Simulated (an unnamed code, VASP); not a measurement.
# Cross-check of BW between VASP and the unnamed code

One calculation is typed for both programs; each brings its own data sets. How far apart do they land? The cell is taken from a series of runs on this material, whose earlier steps may have relaxed, scaled, displaced or heated it; both programs get it as it stands.

Program: the unnamed code. Level of theory: plane waves, with VASP 6.6.1 beside it; BLYP with D3(BJ). Results are calculated unless marked as measured.

## Step 1: Starting point

The structure is orthorhombic, space group Cmcm (No. 63). Conventional cell: a = 3.162 Å, b = 8.482 Å, c = 3.095 Å, α = 90.00°, β = 90.00°, γ = 90.00°. Nearest to B lie 2 B at 1.86 Å and 7 W at 2.32 to 2.50 Å. Nearest to W lie 7 B at 2.32 to 2.50 Å. Farther neighbours are not listed.

## Step 2: unnamed code: relaxation of cell and atoms, BLYP with D3(BJ)

The unnamed code runs on its default PAW (the set named soft_2) files.

The relaxed volume is the usual yardstick between codes: in a stiff, nearly cubic crystal its relative difference is about their pressure difference at one cell divided by the bulk modulus.

input.yaml

```yaml
crystal:
  lattice:
    - [1.58090606, -4.24111568, 0.0]
    - [1.58090606, 4.24111568, 0.0]
    - [0.0, 0.0, 3.0951265]
  atoms:
    - { symbol: B, position: [0.56102184, 0.43897816, 0.25] }
    - { symbol: B, position: [0.43897816, 0.56102184, 0.75] }
    - { symbol: W, position: [0.85538523, 0.14461477, 0.25] }
    - { symbol: W, position: [0.14461477, 0.85538523, 0.75] }
kpoints:
  mp_grid: { grid: [12, 12, 12] }
hamiltonian:
  xc: blyp
  dispersion: d3bj
scf:
  occupations: { method: gaussian, width: 0.1 }
output:
  forces: true
  stress: true
  eigenvalues: true
relax:
  adjacent_minimum: "off"
  f_tol: 0.005
  max_steps: 60
  cell: { stress_tol: 0.03 }
```

Run with:

```sh
dft run input.yaml --threads 4 --pin off --max-ram 8192MiB --backend cpu --events-out ev --progress --plain --runs-dir out
```

Numbers of over 12 decimals in the logs are rounded to 6 here.

The log of the run:

```text
Engine: dft, aarch64-unknown-linux-gnu
Pseudopotentials: kind: paw
Pseudopotential: B, paw, valence charge 3, recommended cutoff 420 eV (normal), B.paw
Pseudopotential: W, paw, valence charge 14, recommended cutoff 420 eV (normal), W.paw
Functional definition: BLYP
  parameter beta = 0.0042
  parameter a = 0.04918
  parameter b = 0.132
  parameter c = 0.2533
  parameter d = 0.349
  exchange = b88_x(beta = beta)
  correlation = lyp_c(a = a, b = b, c = c, d = d)
Crystal: 4 atoms, lattice volume = 41.504 Å³
Basis set: ecut = 420 eV, 813 PW (Γ), exchange–correlation on 64×64×48 points (8 copies of the dense FFT grid, shifted against one another)
Bands: 21, of which v1, the nominal top of the filled ones, is band 17 counted from 1 (16 counted from 0)
Symmetry: 8 space group operations
Space group: Cmcm (ITA 63), of the structure as read, at distance tolerance 3.5e-5 Å
k-points: 301 of 1728
Non-local potential: B, projectors of the file, l = 0: 2, l = 1: 2, l = 2: 1
Non-local potential: W, projectors of the file, l = 0: 3, l = 1: 2, l = 2: 2, l = 3: 1
PAW form: soft (Blöchl's): semilocal exchange-correlation on the pseudo side does not see the compensation charge
PAW frozen core: B, regenerated for the run's functional, and the local potential with it (the file was generated under x = pbe(κ = 0.804, μ = 0.219515), c = pbe(β = 0.066725))
PAW frozen core: W, regenerated for the run's functional, and the local potential with it (the file was generated under x = pbe(κ = 0.804, μ = 0.219515), c = pbe(β = 0.066725))
PAW one-centre angular grid: B, 110 points (default); XC on 64 Gauss nodes
PAW one-centre angular grid: W, 590 points (default); XC on 64 Gauss nodes
Initial density: superposition of atomic densities (neutral atoms: chi_scale 0, normalization atom), corrected by the library's trained network
Initial wavefunctions: pseudopotential atomic-orbital guess
Functional: x = b88, c = lyp
SCF iter   1: F=—  HF=-21135.836209 eV  |F-HF|=—  |Δ(HF+E_count)|=         —  Δρ=1.09e-2  dr2=4.03e-2  ethr=1.77e-3  ⟨swp⟩=5.2  Hψ=29244  notcnv=0
preconditioner: auto → Kerker (q_TF=auto, 2.639 Å⁻¹)  [metal: Δε(μ)=0.001 eV  Ē_g=7.384 eV  σ=0.100 eV  W_gap=0.01  n_scr=12 (ndim 8)  ℏωp=24.5 eV  f_vac=0.000  D(μ)=1.65/eV (n_scr^D=12)]
SCF iter   2: F=—  HF=-21135.828028 eV  |F-HF|=—  |Δ(HF+E_count)|=   8.18e-3  Δρ=6.63e-3  dr2=1.50e-2  ethr=1.18e-4  ⟨swp⟩=1.0  Hψ=8729  notcnv=0
SCF iter   3: F=—  HF=-21135.823782 eV  |F-HF|=—  |Δ(HF+E_count)|=   4.25e-3  Δρ=6.65e-4  dr2=1.42e-4  ethr=4.42e-5  ⟨swp⟩=2.7  Hψ=10273  notcnv=0
SCF iter   4: F=—  HF=-21135.823803 eV  |F-HF|=—  |Δ(HF+E_count)|=   2.10e-5  Δρ=1.03e-4  dr2=2.47e-6  ethr=4.19e-7  ⟨swp⟩=2.0  Hψ=8972  notcnv=0
SCF iter   5: F=—  HF=-21135.823807 eV  |F-HF|=—  |Δ(HF+E_count)|=   3.71e-6  Δρ=2.98e-5  dr2=2.66e-7  ethr=7.25e-9  ⟨swp⟩=2.0  Hψ=8745  notcnv=0
SCF iter   6: F=-21135.823807 eV  HF=-21135.823807 eV  |F-HF|=9.46e-10  |Δ(HF+E_count)|=   1.38e-7  Δρ=4.00e-6  dr2=4.57e-9  ethr=2.94e-10  ⟨swp⟩=6.7  Hψ=26942  notcnv=0
SCF 1 converged in 6 iterations: F = -21135.823807 eV  dr2 = 4.57e-9
  greatest PAW one-centre occupation: 1.000 electrons in one spin orbital (limit 2), on the W atom at site 3 (counted from 0), in its partial waves of l = 0
relax step   1: F+E_penalty+E_count = -21135.82380714 eV  Δ(F+E_penalty+E_count) = +0.000e0 eV  max|allowed force component| = 1.873e-1 eV/Å  Δτ_max = 0.0000 Å  P = -4.272 GPa  Ω = 41.504 Å³  (6 SCF iters, dr2 threshold 1.00e-7 eV, accepted)
[...]
relax step   6: F+E_penalty+E_count = -21135.83646055 eV  Δ(F+E_penalty+E_count) = +5.087e-4 eV  max|allowed force component| = 2.620e-3 eV/Å  Δτ_max = 0.0000 Å  P = -0.008 GPa  Ω = 40.983 Å³  stress off target by 4.68e-2 GPa  SCF on the basis re-selected at this cell (its energy is not comparable with the rows above)  (8 SCF iters)
[...]
relax step   7: F+E_penalty+E_count = -21135.83646199 eV  Δ(F+E_penalty+E_count) = -1.439e-6 eV  max|allowed force component| = 6.562e-4 eV/Å  Δτ_max = 0.0001 Å  P = -0.006 GPa  Ω = 40.983 Å³  energy of the carried Pulay correction = +3.843e-7 eV  (6 SCF iters, dr2 threshold 5.48e-9 eV, accepted)
[...]
relax step   8: F+E_penalty+E_count = -21135.83645997 eV  Δ(F+E_penalty+E_count) = +2.013e-6 eV  max|allowed force component| = 6.573e-4 eV/Å  Δτ_max = 0.0000 Å  P = -0.006 GPa  Ω = 40.983 Å³  stress off target by 1.16e-2 GPa  SCF on the basis re-selected at this cell (its energy is not comparable with the rows above)  (6 SCF iters)
basis re-selected at this cell: Δ(F+E_penalty+E_count) = +2.013e-6 eV, ΔP = -0.000 GPa vs the last step (what re-selecting the basis moved, of the pressure what is left beyond the Pulay correction that the steps carried, after the strain that the cell walked since its last selection, with what the two solves' SCF thresholds leave and, on support functions, any second-order correction that the steps lacked; it is no m [...]
SCF converged after 6 iterations
Free energy (F): -21135.836460 eV
Harris-Foulkes:  -21135.836460 eV  (|F-HF|=3.64e-12)
Internal energy: -21135.828315 eV  (E = F + TS)
E sigma→0 (E₀):  -21135.832388 eV
Entropy (-TS):   -0.008145 eV (-2.036 meV/atom)
Fermi energy:    22.537275 eV
--- Per-component energies (eV) ---
  E_band       = -98.884597
  E_kinetic    = 1011.877827
  E_local      = -1276.733242  (includes V_loc(G=0)·N_el)
  E_nonlocal   = 24.111540
  E_hartree    = 472.640036
  E_xc         = -592.287003
  E_vxc        = -546.783494  (∫ρ·V_xc dr)
  E_paw        = -17342.420696  (= ΣΔE_a)
  E_vpaw       = -256.637181  (= ΣTr[D̂ρ^β])
  E_aug_tail   = -0.000119  (compensation charges beyond the density's cutoff)
  E_ewald      = -3428.617214
  E_disp       = -4.780986  (pairwise vdW)
  E_core_change = 0.381542  (= ΣΔE_core)
  E_smearing   = -0.008145  (= −TS)
  E_closure    = 0.000000  (closes the sum)
  Σ components = -21135.836460   (vs F -21135.836460, Δ=0.00e0)
--- Forces (eV/Å), atoms counted from 1 ---
  atom   1  B      0.00000000     0.00028155     0.00000000
  atom   2  B      0.00000000    -0.00028155     0.00000000
  atom   3  W      0.00000000    -0.00065735     0.00000000
  atom   4  W      0.00000000     0.00065735     0.00000000
  max |Σ_I F_I| component: 0.00e0 eV/Å
--- Stress (GPa, compression-positive) ---
       -0.011587       0.000000       0.000000
        0.000000      -0.008733       0.000000
        0.000000       0.000000       0.002735
  P = ⅓ Tr σ = -0.0059 GPa (-0.059 kbar)
--- Band table (eV; the first three rows and the last of 301) ---
  k-point 0: bands = [... 13 lower, 17.9701, 19.8269, 21.1669, 21.8515, 22.4817, 23.6597, 23.7669, 24.7654]
  k-point 1: bands = [... 13 lower, 18.0926, 19.6915, 20.8455, 21.8327, 22.6190, 23.6098, 23.7056, 24.6890]
  k-point 2: bands = [... 13 lower, 18.3496, 19.2999, 20.0503, 21.8776, 22.9933, 23.5604, 23.8475, 24.6180]
  k-point 300: bands = [... 13 lower, 18.5086, 19.2991, 19.2991, 21.2834, 21.2834, 22.3644, 22.3644, 25.2070]
--- Relaxed structure (6 steps of the walk, 6 accepted, 2 SCFs on fresh bases) ---
  F+E_penalty+E_count = -21135.83645997 eV   max|allowed force component| = 6.573e-4 eV/Å   (the final SCF, on the basis selected at the relaxed cell)
  cell:  # Å, volume = 40.9825 Å³
    - [1.580142, -4.237426, 0.0]
    - [1.580142, 4.237426, 0.0]
    - [0.0, 0.0, 3.060345]
  atoms:
    - { symbol: B, position: [0.559579, 0.440421, 0.25] }
    - { symbol: B, position: [0.440421, 0.559579, 0.750000] }
    - { symbol: W, position: [0.854427, 0.145573, 0.25] }
    - { symbol: W, position: [0.145573, 0.854427, 0.750000] }
```

Run time: 30 s. Hardware: 4 threads of Arm Neoverse V1, shared host; peak memory 0.53 GiB.

## Step 3: VASP: relaxation of cell and atoms, BLYP with D3(BJ)

The same cell, functional (in two slightly different forms), mesh and smearing now go to VASP, with its own data sets.

Lines of VASP's logs that name or quote its potential files are left out.

INCAR

```
SYSTEM = BW
PREC = Accurate
ENCUT = 600
EDIFF = 1E-07
NELM = 120
ISMEAR = 0
SIGMA = 0.1
LREAL = .FALSE.
ALGO = Normal
GGA = B5
ALDAX = 1
AGGAX = 1
AGGAC = 1
ALDAC = 0
IVDW = 12
VDW_S6 = 1
VDW_S8 = 2.6996
VDW_A1 = 0.4298
VDW_A2 = 4.2359
NBANDS = 15
LASPH = .TRUE.
LORBIT = 11
LWAVE = .FALSE.
LCHARG = .FALSE.
ISIF = 3
IBRION = 2
NSW = 80
EDIFFG = -0.005
GGA_COMPAT = .FALSE.
NELMIN = 4
KPAR = 2
```

POSCAR

```
BW
1.0
    1.5809060000     -4.2411160000      0.0000000000
    1.5809060000      4.2411160000      0.0000000000
    0.0000000000      0.0000000000      3.0951270000
B W
2 2
Direct
    0.5610217924      0.4389782076      0.2500000808
    0.4389782076      0.5610217924      0.7499999192
    0.8553852335      0.1446147665      0.2500000808
    0.1446147665      0.8553852335      0.7499999192
```

KPOINTS

```
Automatic mesh
0
Gamma
12 12 12
0 0 0
```

The projector-augmented-wave data sets are B and W (PBE family, release 64).

Run with:

```sh
mpirun -np 2 vasp_std
```

The log of the run:

```text
[banner, memory and clock lines left out]
running    2 mpi-ranks, on    1 nodes
 distrk:  each k-point on    1 cores,    2 groups
 distr:  one band on    1 cores,    1 groups

 POSCAR found type information on POSCAR B W
 POSCAR found :  2 types and       4 ions
|                                                                             |
|               ----> ADVICE to this user running VASP <----                  |
|                                                                             |
|     You enforced a specific xc type in the INCAR file but a different       |
|     [... a line on the potential file left out ...]
|     I HOPE YOU KNOW WHAT YOU ARE DOING!                                     |
|                                                                             |

 LDA part: xc-table for (Slater(with rela. corr.)+VWN5), standard interpolation
 POSCAR, INCAR and KPOINTS ok, starting setup
 FFT: planning ... GRIDC
 FFT: planning ... GRID_SOFT
 FFT: planning ... GRID
 WAVECAR not read
 entering main loop
       N       E                     dE             d eps       ncg     rms          rms(c)
DAV:   1     0.659697449882E+02    0.65970E+02   -0.90126E+03  9030   0.123E+03
DAV:   2    -0.345145357515E+02   -0.10048E+03   -0.94110E+02 10947   0.288E+02
DAV:   3    -0.399324487786E+02   -0.54179E+01   -0.52209E+01 13094   0.534E+01
DAV:   4    -0.400245083414E+02   -0.92060E-01   -0.91931E-01 10473   0.778E+00
DAV:   5    -0.400263984556E+02   -0.18901E-02   -0.18894E-02 13216   0.900E-01    0.425E+01
DAV:   6    -0.356727713391E+02    0.43536E+01   -0.16967E+01 12084   0.247E+01    0.158E+01
DAV:   7    -0.355881099519E+02    0.84661E-01   -0.14509E+00 11528   0.875E+00    0.756E+00
DAV:   8    -0.355544846634E+02    0.33625E-01   -0.64399E-02 11976   0.198E+00    0.344E-01
DAV:   9    -0.355530901216E+02    0.13945E-02   -0.93927E-03 11830   0.623E-01    0.159E-01
DAV:  10    -0.355530967252E+02   -0.66036E-05   -0.10778E-03 11974   0.237E-01    0.321E-02
DAV:  11    -0.355530976927E+02   -0.96752E-06   -0.10099E-04 11466   0.673E-02    0.353E-02
DAV:  12    -0.355530940863E+02    0.36064E-05   -0.93733E-06 12289   0.214E-02    0.531E-03
DAV:  13    -0.355530941289E+02   -0.42548E-07   -0.10524E-06 11347   0.885E-03    0.112E-03
DAV:  14    -0.355530940969E+02    0.31931E-07   -0.62809E-08  7931   0.226E-03
   1 F= -.40269939E+02 E0= -.40265837E+02  d E =-.402699E+02
[... from here on, the cycles between the ionic steps are left out ...]
   2 F= -.40257680E+02 E0= -.40253685E+02  d E =0.122586E-01
   3 F= -.40277621E+02 E0= -.40273544E+02  d E =-.768260E-02
   4 F= -.40280280E+02 E0= -.40276163E+02  d E =-.265852E-02
   5 F= -.40280329E+02 E0= -.40276217E+02  d E =-.270746E-02
   6 F= -.40280963E+02 E0= -.40276896E+02  d E =-.634330E-03
   7 F= -.40281001E+02 E0= -.40276948E+02  d E =-.672125E-03
   8 F= -.40281069E+02 E0= -.40277030E+02  d E =-.680736E-04
   9 F= -.40281075E+02 E0= -.40277033E+02  d E =-.738521E-04
  10 F= -.40281083E+02 E0= -.40277036E+02  d E =-.845345E-05
 trial-energy change:   -0.000008  1 .order   -0.000012   -0.000098    0.000075
 step:   0.4698(harm=  0.4944)  dis= 0.00042  next Energy=   -40.281101 (dE=-0.260E-04)
 bond charge predicted
       N       E                     dE             d eps       ncg     rms          rms(c)
DAV:   1    -0.355137969299E+02    0.18211E-02   -0.16006E-03  9044   0.268E-01    0.384E-02
DAV:   2    -0.355137944202E+02    0.25097E-05   -0.17164E-05 13029   0.369E-02    0.189E-02
DAV:   3    -0.355137936347E+02    0.78555E-06   -0.35321E-06 10889   0.128E-02    0.160E-03
DAV:   4    -0.355137936791E+02   -0.44468E-07   -0.18509E-07 10133   0.345E-03
  11 F= -.40281101E+02 E0= -.40277056E+02  d E =-.261436E-04
 curvature:  -0.41 expect dE=-0.502E-06 dE for cont linesearch -0.620E-07
 trial: gam=-0.05812 g(F)=  0.850E-07 g(S)=  0.113E-05 ort = 0.534E-05 (trialstep = 0.791E+00)
 search vector abs. value=  0.124E-05
 reached required accuracy - stopping structural energy minimisation
```

OUTCAR, selected parts (step 3):

```text
ion  position               nearest neighbor table
   1  0.561  0.439  0.250-   2 1.86   2 1.86   4 2.32   4 2.32   4 2.32   4 2.32   3 2.35   3 2.35
                             3 2.50
   2  0.439  0.561  0.750-   1 1.86   1 1.86   3 2.32   3 2.32   3 2.32   3 2.32   4 2.35   4 2.35
                             4 2.50
   3  0.855  0.145  0.250-   2 2.32   2 2.32   2 2.32   2 2.32   1 2.35   1 2.35   1 2.50   4 2.84
                             4 2.84   4 2.84   4 2.84   4 2.90   4 2.90
   4  0.145  0.855  0.750-   1 2.32   1 2.32   1 2.32   1 2.32   2 2.35   2 2.35   2 2.50   3 2.84
                             3 2.84   3 2.84   3 2.84   3 2.90   3 2.90

  LATTYP: Found a base centered orthorhombic cell.
 ALAT       =     3.1618120000
 B/A-ratio  =     2.6827123181
 C/A-ratio  =     0.9789092457

 Subroutine GETGRP returns: Found  8 space group operations
 (whereof  4 operations were pure point group operations)

The static configuration has the point symmetry C_2h.
 The point group associated with its full space group is D_2h.

 Found    301 irreducible k-points:

   k-points           NKPTS =    301   k-points in BZ     NKDIM =    301   number of bands    NBANDS=     15

   dimension x,y,z NGX =    36 NGY =   36 NGZ =   28
   dimension x,y,z NGXF=    72 NGYF=   72 NGZF=   56

   ENCUT  =  600.0 eV  44.10 Ry    6.64 a.u.   9.04  9.04  6.18*2*pi/ulx,y,z

   NELECT =      18.0000    total number of electrons

 k-points in reciprocal lattice and weights: Automatic mesh
   0.00000000  0.00000000  0.00000000       0.001
   0.08333333  0.00000000  0.00000000       0.002
   0.16666667  0.00000000  0.00000000       0.002
   0.25000000  0.00000000  0.00000000       0.002
   0.33333333  0.00000000  0.00000000       0.002
   0.41666667  0.00000000  0.00000000       0.002
   0.50000000  0.00000000  0.00000000       0.001
   0.08333333  0.08333333  0.00000000       0.001
   0.16666667  0.08333333  0.00000000       0.002
[...]
-0.41666667  0.41666667  0.50000000       0.001
   0.50000000  0.50000000  0.50000000       0.001

 Edisp (eV)   -4.76547

 average (electrostatic) potential at core
       1 -24.0623       2 -24.0623       3 -36.5764       4 -36.5764

 E-fermi :   9.9949

 k-point     1 :       0.0000    0.0000    0.0000
  band No.  band energies     occupation
    ...
      6       5.4175      2.00000
      7       7.2747      2.00000
      8       8.6138      2.00000
      9       9.3173      2.00000
     10       9.9189      1.71767
     11      11.1180      0.00000
     12      11.2202      0.00000
     13      12.2302      0.00000
     14      13.9999      0.00000
     15      14.1203      0.00000

 k-point     2 :       0.0833    0.0000    0.0000
  band No.  band energies     occupation
    ...
      6       6.0930      2.00000
      7       7.4304      2.00000
      8       8.4941      2.00000
      9       8.6959      2.00000
     10       9.5624      2.00000
     11      10.9695      0.00000
     12      11.9698      0.00000
     13      12.6332      0.00000
     14      13.5221      0.00000
     15      14.6510      0.00000

 k-point     3 :       0.1667    0.0000    0.0000
  band No.  band energies     occupation
    ...
      6       6.5885      2.00000
      7       7.8270      2.00000
      8       7.9096      2.00000
      9       8.5027      2.00000
     10       8.9569      2.00000
     11      10.5329      0.00000
     12      12.8785      0.00000
     13      12.8844      0.00000
     14      13.5448      0.00000
     15      15.4393      0.00000

 Edisp (eV)   -4.76731

  Total       0.00293     0.00915     0.00118     0.00000    -0.00000     0.00000
  in kB       0.11416     0.35680     0.04601     0.00000    -0.00000     0.00000
  external pressure =        0.17 kB  Pullay stress =        0.00 kB

  energy-cutoff  :      600.00
  volume of cell :       41.09
      direct lattice vectors                 reciprocal lattice vectors
     1.582098423 -4.240379778  0.000000000     0.316035964 -0.117913967 -0.000000000
     1.582098423  4.240379778 -0.000000000     0.316035964  0.117913967  0.000000000
     0.000000000 -0.000000000  3.062620045     0.000000000  0.000000000  0.326517813

 POSITION                                       TOTAL-FORCE (eV/Angst)
 -----------------------------------------------------------------------------------
      1.58210     -0.50343      0.76566         0.000000     -0.000212      0.000000
      1.58210      0.50343      2.29696         0.000000      0.000212     -0.000000
      1.58210     -3.00455      0.76566         0.000000     -0.000914      0.000000
      1.58210      3.00455      2.29696         0.000000      0.000914     -0.000000
 -----------------------------------------------------------------------------------
    total drift:                               -0.000008     -0.000000      0.000004

  FREE ENERGIE OF THE ION-ELECTRON SYSTEM (eV)
  ---------------------------------------------------
  free  energy   TOTEN  =       -40.2811007305 eV

  energy  without entropy=      -40.2730117582  energy(sigma->0) =      -40.27705624

 reached required accuracy - stopping structural energy minimisation

 total charge
# of ion       s       p       d       tot
------------------------------------------
    1        0.674   1.290   0.000   1.964
    2        0.674   1.290   0.000   1.964
    3        0.584   0.750   4.501   5.834
    4        0.584   0.750   4.501   5.834
--------------------------------------------------
tot          2.516   4.080   9.001  15.597

[... 3 further parts left out ...]
```

The data set W keeps the semicore shell frozen, which is cheaper and a little less accurate.

## Step 4: Differences

Known differences besides the potentials themselves: the data sets hold 34 valence electrons in the unnamed code (on its default PAW (the set named soft_2) files) and 18 in VASP; the cutoff is 420 eV in the unnamed code and 600 eV in VASP; the unnamed code makes its cores anew for this functional, VASP keeps those of its PBE data sets; VASP's log shows a relativistic correction to its local exchange, the unnamed code's none; the unnamed code adds a Pulay correction to the stress that steers its cell, VASP none. Total energies have different zeros and are not compared.

Both answers:

```
                                         quantity  unnamed  VASP  difference
                                      volume (Å³)   40.98  41.09     -0.27 %
edge a after relaxation, in the typed setting (Å)   4.522  4.526     -0.08 %
edge c after relaxation, in the typed setting (Å)   3.060  3.063     -0.08 %
```

## Step 5: Outcome

| Item | Value |
| --- | --- |
| difference in volume (relaxation of cell and atoms, BLYP with D3(BJ)) | -0.27 % |

**Reading.** The difference in volume is -0.27 % (relaxation of cell and atoms, BLYP with D3(BJ)), within the 1.2 % picked in this series as the mark of a large difference, as far as the stopping tolerances let one tell. The data sets hold unlike numbers of valence electrons (34 in the unnamed code and 18 in VASP), so part of the differences may come from the potentials. 1 further pair of this series is not shown here. How closely two codes agree says nothing of how well the functional describes the real material.

[Lines on the potential files, build, host, timing and source positions are cut from VASP's logs without a mark.]

[Logs are printed without paths, hosts, clocks, repeated set-up lines and the standing remarks that a program may print on its own settings, such as how far it seeks lower states.]

[Hosts, paths, dates, database ids (printed as entryN), source tags and the programs' standing remarks are cut or masked in the printed files.]

[VASP runs that did not converge can be left out without a line of their own.]
